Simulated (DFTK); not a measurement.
# ZrRu (Pm-3m) in DFTK: equation of state

Aim: energy against volume of ZrRu in PBE, for its equilibrium volume and stiffness.

Everything below comes from runs of DFTK 0.8.2. Logs are shortened: lines on timing, memory, paths and dates and some standing lists are left out, and cuts for length are marked.

### Step 1. Starting point

Symmetry: Pm-3m, No. 221, cubic system. The conventional cell has a = 3.253 Å, b = 3.253 Å, c = 3.253 Å, α = 90.00°, β = 90.00°, γ = 90.00°. Ru (site symmetry m-3m) is surrounded by 8 Zr at 2.82 Å. Zr (site symmetry m-3m) has 8 Ru at 2.82 Å as nearest neighbours.

### Step 2. Equation of state, PBE

run.jl

```julia
using DFTK
using PseudoPotentialData
using Unitful, UnitfulAtomic
using LinearAlgebra, Printf
include("save.jl")
disable_threading()

# lattice vectors are the columns
lattice = austrip(1u"Å") * [         3.253            0.0            0.0;
                      0.0          3.253            0.0;
                      0.0            0.0          3.253]
symbols   = [:Ru, :Zr]
positions = [[0.0, 0.0, 0.0],
             [0.5, 0.5, 0.5]]
pseudopotentials = PseudoFamily("dojo.nc.sr.pbe.v0_4_1.standard.upf")
elements = Dict(s => ElementPsp(s, pseudopotentials) for s in unique(symbols))
atoms    = [elements[s] for s in symbols]

build_model(lattice, positions; symmetries=true) =
    model_DFT(lattice, atoms, positions;
              functionals=PBE(),
              temperature=austrip(0.05u"eV"),
              smearing=Smearing.FermiDirac(),
              symmetries)
Ecut  = 42.0  # hartree
kgrid = [8, 8, 8]
tol   = 1e-6
to_GPa = ustrip(uconvert(u"GPa", 1u"hartree/bohr^3"))

results["points"] = []
for scale in [0.94, 0.96, 0.98, 1.0, 1.02, 1.04, 1.06]
    println("\n=== scale = ", scale)
    model = build_model(cbrt(scale) * lattice, positions)
    basis = PlaneWaveBasis(model; Ecut, kgrid)
    t0 = time()
    scfres = self_consistent_field(basis;
                                   tol,
                                   nbandsalg=AdaptiveBands(model; n_bands_converge=19))
    seconds = time() - t0
    @printf "SCF: %d iterations, %.1f s\n" scfres.n_iter seconds
    forces = compute_forces_cart(scfres)
    stress = compute_stresses_cart(scfres)
    @printf "V = %.5f Å^3  F = %.8f Ha  max force = %.5f eV/Å  p = %.4f GPa\n" ustrip(auconvert(u"Å^3", model.unit_cell_volume)) scfres.energies.total ustrip(auconvert(u"eV/Å", maximum(norm, forces))) (-tr(stress) / 3 * to_GPa)
    push!(results["points"], save_scf!(scfres; forces, stress, d=Dict{String,Any}("seconds" => seconds, "n_matvec" => get(scfres, :n_matvec, 0))))
end

# third-order Birch-Murnaghan fit in x = V^(-2/3)
V = [0.94, 0.96, 0.98, 1.0, 1.02, 1.04, 1.06] * abs(det(lattice))
E = [p["total"] for p in results["points"]]
x = V .^ (-2 / 3)
c = [x .^ 0 x x .^ 2 x .^ 3] \ E
Δ = c[3]^2 - 3c[2] * c[4]
if Δ > 0
    x0 = (-c[3] + sqrt(Δ)) / 3c[4]
    B0 = 4 / 9 * x0^(7 / 2) * (2c[3] + 6c[4] * x0)
    @printf "V0 = %.4f Å^3  B0 = %.2f GPa\n" ustrip(auconvert(u"Å^3", x0^(-3 / 2))) B0 * to_GPa
end
```

Potentials or basis: dojo.nc.sr.pbe.v0_4_1.standard.upf (PBE).

On the command line:

```
$ julia --threads=1 run.jl  # save.jl only writes the numbers to a file and isn't shown; printed stress counts tension as positive; times include loading and compiling
```

Log:

```text
=== scale = 0.94
n     Energy            log10(ΔE)   log10(Δρ)   Diag   Δtime
---   ---------------   ---------   ---------   ----   ------
  1   -151.4807627874                   -0.45    5.4    7.92s
  2   -151.7265266057       -0.61       -0.88    2.0    4.22s
  3   -151.7443493708       -1.75       -1.54    2.5    5.82s
  4   -151.7454261297       -2.97       -1.80    1.8    6.58s
  5   -151.7458301009       -3.39       -2.61    1.3    6.15s
  6   -151.7458355224       -5.27       -3.23    2.5    7.72s
  7   -151.7458356405       -6.93       -3.60    2.0    8.72s
  8   -151.7458357284       -7.06       -4.33    1.7    6.11s
  9   -151.7458357337       -8.28       -5.08    2.9    7.32s
 10   -151.7458357337      -10.30       -5.68    2.7    8.23s
[... 65 further cycles ...]
  3   -151.7461674597       -1.71       -1.48    2.6    4.32s
  4   -151.7479905694       -2.74       -1.62    2.0    3.71s
  5   -151.7489920233       -3.00       -2.39    1.1    3.72s
  6   -151.7490027124       -4.97       -2.84    2.1    3.89s
  7   -151.7490032892       -6.24       -3.07    1.8    3.94s
  8   -151.7490043830       -5.96       -3.59    1.3    4.28s
  9   -151.7490045145       -6.88       -4.22    2.0    3.88s
 10   -151.7490045216       -8.15       -4.71    2.4    4.94s
 11   -151.7490045222       -9.20       -5.22    1.7    4.49s
 12   -151.7490045223      -10.30       -6.06    2.1    4.83s
SCF: 12 iterations, 54.6 s
V = 36.48867 Å^3  F = -151.74900452 Ha  max force = 0.00000 eV/Å  p = -7.2304 GPa
V0 = 34.9279 Å^3  B0 = 181.35 GPa
```

Run time: 15 min. Hardware: 1 thread of Intel Xeon Platinum 8375C at 2.90GHz (Ice Lake), shared host; peak memory 1.8 GiB.

Results:

- Equilibrium volume: 17.46 Å³/atom
- Bulk modulus: 181 GPa
- Pressure derivative of the bulk modulus: 4.4

Energy against volume, from the lowest point:
```tsv
volume (Å³/atom)	energy (meV/atom)
16.179	61.09
16.523	31.41
16.867	12.00
17.212	1.84
17.556	0.00
17.900	5.63
18.244	17.98
```

PBE usually gives volumes a little too large and moduli too small. Zero-point motion and thermal expansion aren't in these numbers.

### Step 3. Single point, PBE, 16.18 Å³/atom (volume scaled by 0.94)

run.jl is that of step 2.

Potentials or basis: dojo.nc.sr.pbe.v0_4_1.standard.upf (PBE).

On the command line:

```
$ julia --threads=1 run.jl  # one pass of the loop, scale = 0.94; save.jl only writes the numbers to a file and isn't shown; printed stress counts tension as positive; times include loading and compiling
```

Wall time 83 s (1 thread of Intel Xeon Platinum 8375C at 2.90GHz (Ice Lake), shared host).

Results (log left out):

```yaml
Free_energy: -4129.2145 eV
Pressure: 16.3 GPa
Band_gap_on_the_k_mesh: none (metal or under the smearing width)
```

### Step 4. Single point, PBE, 16.52 Å³/atom (volume scaled by 0.96)

run.jl is that of step 3.

Potentials or basis: dojo.nc.sr.pbe.v0_4_1.standard.upf (PBE).

On the command line:

```
$ julia --threads=1 run.jl  # one pass of the loop, scale = 0.96; save.jl only writes the numbers to a file and isn't shown; printed stress counts tension as positive; times include loading and compiling
```

Wall time 1.7 min (1 thread of Intel Xeon Platinum 8375C at 2.90GHz (Ice Lake), shared host).

What came out:

* Free energy: -4129.2739 eV
* Pressure: 11.3 GPa
* Band gap on the k mesh: none (metal or under the smearing width)

### Step 5. Single point, PBE, 16.87 Å³/atom (volume scaled by 0.98)

run.jl is that of step 4.

On the command line:

```
$ julia --threads=1 run.jl  # one pass of the loop, scale = 0.98; save.jl only writes the numbers to a file and isn't shown; printed stress counts tension as positive; times include loading and compiling
```

Run time: 89 s. Hardware: 1 thread of Intel Xeon Platinum 8375C at 2.90GHz (Ice Lake), shared host.

It converged, with:

| Item | Value |
| --- | --- |
| Free energy | -4129.3127 eV |
| Pressure | 6.8 GPa |
| Band gap on the k mesh | none (metal or under the smearing width) |

### Step 6. Single point, PBE, 17.21 Å³/atom

run.jl is that of step 5.

Potentials or basis: dojo.nc.sr.pbe.v0_4_1.standard.upf (PBE).

On the command line:

```
$ julia --threads=1 run.jl  # one pass of the loop, scale = 1.0; save.jl only writes the numbers to a file and isn't shown; printed stress counts tension as positive; times include loading and compiling
```

It took 76 s on 1 thread of Intel Xeon Platinum 8375C at 2.90GHz (Ice Lake), shared host.

The run converged. Its results:

| Item | Value |
| --- | --- |
| Free energy | -4129.3330 eV |
| Pressure | 2.7 GPa |
| Band gap on the k mesh | none (metal or under the smearing width) |

### Step 7. Single point, PBE, 17.56 Å³/atom (volume scaled by 1.02)

run.jl is that of step 6.

On the command line:

```
$ julia --threads=1 run.jl  # one pass of the loop, scale = 1.02; save.jl only writes the numbers to a file and isn't shown; printed stress counts tension as positive; times include loading and compiling
```

Wall time 60 s (1 thread of Intel Xeon Platinum 8375C at 2.90GHz (Ice Lake), shared host).

The run converged. Its results:

```
Free energy            : -4129.3367 eV
Pressure               : -1.0 GPa
Band gap on the k mesh : none (metal or under the smearing width)
```

### Step 8. Single point, PBE, 17.90 Å³/atom (volume scaled by 1.04)

run.jl is that of step 7.

On the command line:

```
$ julia --threads=1 run.jl  # one pass of the loop, scale = 1.04; save.jl only writes the numbers to a file and isn't shown; printed stress counts tension as positive; times include loading and compiling
```

Wall time 86 s (1 thread of Intel Xeon Platinum 8375C at 2.90GHz (Ice Lake), shared host).

The run converged. Its results:

```yaml
Free_energy: -4129.3255 eV
Pressure: -4.3 GPa
Band_gap_on_the_k_mesh: none (metal or under the smearing width)
```

### Step 9. Single point, PBE, 18.24 Å³/atom (volume scaled by 1.06)

run.jl is that of step 8.

Potentials or basis: dojo.nc.sr.pbe.v0_4_1.standard.upf (PBE).

On the command line:

```
$ julia --threads=1 run.jl  # one pass of the loop, scale = 1.06; save.jl only writes the numbers to a file and isn't shown; printed stress counts tension as positive; times include loading and compiling
```

Run time: 55 s. Hardware: 1 thread of Intel Xeon Platinum 8375C at 2.90GHz (Ice Lake), shared host.

The run converged. Its results:

```
Free energy            : -4129.3008 eV
Pressure               : -7.2 GPa
Band gap on the k mesh : none (metal or under the smearing width)
```
